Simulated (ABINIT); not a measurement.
Crystal: ZrS.

```
Zr S
1.0
     0.00000    2.62500    2.62500
     2.62500    0.00000    2.62500
     2.62500    2.62500    0.00000
Zr S
1 1
Direct
  0.00000 0.00000 0.00000
  0.50000 0.50000 0.50000
```

Program: ABINIT 10.8.3 (patched build). Alike in all runs: task band structure; potentials or basis JTH PAW PBE v2.0; cell as given; k mesh 9 × 9 × 9; cutoff (eV) 544; smearing fermi-dirac 0.05 eV.

Task: Order these runs on this cell by their pressure, lowest first.
A. level PW91; spin SOC, no magnetisation
B. level SOGGA; spin off
C. level PBEsol; spin SOC, no magnetisation

Result: B (-8.3 GPa), C (-6.7 GPa), A (-1.7 GPa).

Caveats: the PAW data sets were made with another functional, which shifts forces and pressure a little.

Runs at the PBE level aren't shown here.

Run times: 3 timed runs behind this (inputs of 2 atoms) needed 43 s to 2.9 min of wall time each, on one thread of AMD EPYC 9R14 (Zen 4). The hosts were shared with other jobs.
